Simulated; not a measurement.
Theory: DFT PBE+D3(BJ), scalar-relativistic, plane waves, PAW. Settings: cutoff 420 eV, Γ-centred meshes spaced at most about 0.3 Å⁻¹, and about 0.25 Å⁻¹ or finer for metals (2π included), Gaussian smearing. No spin polarisation.

Each guess is relaxed in cell and atoms at zero pressure, on a coarse mesh first where it starts far from rest and then on a converged one. The steps can't lower the symmetry of the start, but it can rise. Energies are static (0 K, no zero-point motion).

This guess for WO₂ isn't its lowest structure:

```
W O
1.0
     1.82877    1.05584    5.40188
    -1.82877    1.05584    5.40188
     0.00000   -2.11169    5.40188
W O
1 2
Direct
  0.00000 0.00000 0.00000
  0.41947 0.41947 0.41947
  0.58053 0.58053 0.58053
```

**Question.** What does it relax into?

**Answer.** R-3m at 20.9 Å³/atom → R-3m at 12.5 Å³/atom. Conventional cell: a = 2.884 Å, c = 15.657 Å. W is surrounded by 6 O at 2.06 Å and 6 W at 2.88 Å; around O lie 3 W at 2.06 Å.

```cif
data_structure
_symmetry_space_group_name_H-M 'P 1'
_symmetry_Int_Tables_number 1
_cell_length_a 5.4781
_cell_length_b 5.4781
_cell_length_c 5.4781
_cell_angle_alpha 30.529
_cell_angle_beta 30.529
_cell_angle_gamma 30.529
_cell_volume 37.61
loop_
_atom_site_label
_atom_site_type_symbol
_atom_site_fract_x
_atom_site_fract_y
_atom_site_fract_z
_atom_site_occupancy
W1 W 0.00000 0.00000 0.00000 1
O1 O 0.41025 0.41025 0.41025 1
O2 O 0.58975 0.58975 0.58975 1
```

**Question.** Compare it with the lowest WO₂ structure at this level.

**Answer.** It lies 0.35 eV/atom above the lowest of the 3 forms computed, a structure that the Crystallography Open Database (COD) lists, of the rutile type. Space group P4_2/mnm (No. 136), tetragonal, a = 4.976 Å, c = 2.690 Å. W is surrounded by 6 O at 1.97–2.05 Å and 2 W at 2.69 Å; O is surrounded by 3 W at 1.97–2.05 Å. That form has 11.1 Å³/atom and no gap on its mesh, nor has the guess's end. Counting O atoms around W (those within 1.25 times the shortest such distance or 1.15 times the sum of covalent radii), the guess's end and the lowest form both have W 6.

Spin–orbit coupling, which can matter for W, is left out. A magnetic state wasn't ruled out in cells without spin, among them P4_2/mnm, R-3m. Some types were kept out of the candidates beforehand, so the set may lack a known form.
